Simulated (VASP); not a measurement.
Runs of VASP 6.6.1 on CaNi2. It takes space group Fd-3m (No. 227, cubic). The conventional cell has a = 7.125 Å, b = 7.125 Å, c = 7.125 Å, α = 90.00°, β = 90.00°, γ = 90.00°. Ni (site symmetry -3m) is surrounded by 6 Ni at 2.52 Å. Around Ca (site symmetry -43m) lie 12 Ni at 2.95 Å and 4 Ca at 3.09 Å. The cell is a database's computed one.

```tsv
task	level	cell	cutoff (eV)	gap on the mesh (eV)	pressure (GPa)	moment (μB)	relaxed volume (Å³/atom)
relaxation of cell and atoms	BLYP+D4	relaxed	600	none	0.1	0.00	(c)
relaxation of cell and atoms	MS2	relaxed	600	none	0.1	0.00	(b)
relaxation of cell and atoms	r2SCAN+D3(BJ)	relaxed	600	none	0.0	0.62	(a)
band structure	BLYP	as given	520	-	-	0.00	-
relaxation of cell and atoms	revPBE	relaxed	600	none	0.0	0.00	16.05
relaxation of cell and atoms	BLYP+D3(BJ)	relaxed	600	none	0.0	0.00	14.50
relaxation of cell and atoms	PW91	relaxed	600	none	-0.1	0.00	15.53
relaxation of cell and atoms	r2SCAN+D4	relaxed	600	none	0.0	0.65	14.95
```

Alike in all rows: potentials or basis VASP PAW PBE potentials, release 64 (Ni, Ca_sv); spin collinear, ferromagnetic start; k mesh 7 × 7 × 7; smearing fermi-dirac 0.05 eV.

Task: Fill in the values left out.

Result: (a) 14.77; (b) 14.94; (c) 15.26.

Caveats: the PAW data sets were made with another functional, which shifts forces and pressure a little; pairwise dispersion overbinds metals, which lowers pressure and volume (some runs).

A gap of «none» marks a metal or a gap under the smearing width.

Runs at the PBE level aren't shown here.

Time and hardware: 8 timed runs behind this (inputs of 6 atoms) took 7 to 21 min of wall time each (median 16 min), on one MPI rank of various AMD EPYC and Intel Xeon processors. Of these: revPBE cell relaxation, 7 min; BLYP+D4 cell relaxation, 8.9 min; BLYP+D3(BJ) cell relaxation, 14 min; BLYP band structure, 17 min; MS2 cell relaxation, 21 min; r2SCAN+D3(BJ) cell relaxation, 21 min. This isn't a like-for-like benchmark. The hosts were shared with other jobs.
